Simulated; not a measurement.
**AgI: what symmetry allows forces and stress to be**

```xyz
2
Lattice="0.0052 3.3069 3.3416 3.3468 0.0000 3.3468 3.4063 3.3716 -0.0596" Properties=species:S:1:pos:R:3 pbc="T T T"
Ag    0.1605    0.1359   -0.1605
I     4.9082    4.8730    5.1321
```

The calculation used an electronic-structure code, DFT PBE, scalar-relativistic, plane waves, PAW.

Settings: cutoff 420 eV, Γ-centred mesh 8×8×8 on the computed 2-atom cell, Gaussian smearing of 0.02 eV; no spin polarisation.

This distorted cell has space group Cm, with 2 operations.

Q: Without a calculation: in which directions can each atom feel a force?

A: A force must be left unchanged by every operation that keeps its atom in place, so it lies in the space that those operations leave fixed. Atoms that the group maps onto each other feel forces of one size.
```json
{"atom": "Ag1", "site symmetry": "m", "operations at the site": "2", "equivalent to atom": "1", "allowed force (Cartesian)": "in the plane normal to (0.71, 0.00, 0.71)"}
{"atom": "I2", "site symmetry": "m", "operations at the site": "2", "equivalent to atom": "2", "allowed force (Cartesian)": "in the plane normal to (0.71, 0.00, 0.71)"}
```

That leaves 4 independent force components of 6, tied by 2 conditions that the forces sum to zero, so 2 remain. A relaxation in this cell that keeps the symmetry moves the atoms in these directions alone.

Q: And the stress tensor?

A: It must be invariant under the point group, which leaves 4 independent components: xx = zz. Further linear relations between components hold in this frame.

Q: Do the computed values obey this?

A: Yes. Forces (eV/Å):
```
Ag1 -1.475 -1.504  1.475
I2   1.475  1.504 -1.475
```

Stress (GPa, compression positive, xx yy zz yz xz xy): 2.31 2.60 2.31 -4.04 -4.00 4.04. The program imposes the same operations on density, forces and stress, so this confirms the analysis and is no independent test of the calculation.

Cost: the PBE single point behind this (2 atoms in its input) took 24 s (wall time) on one thread (processor not recorded). The program was a development build.
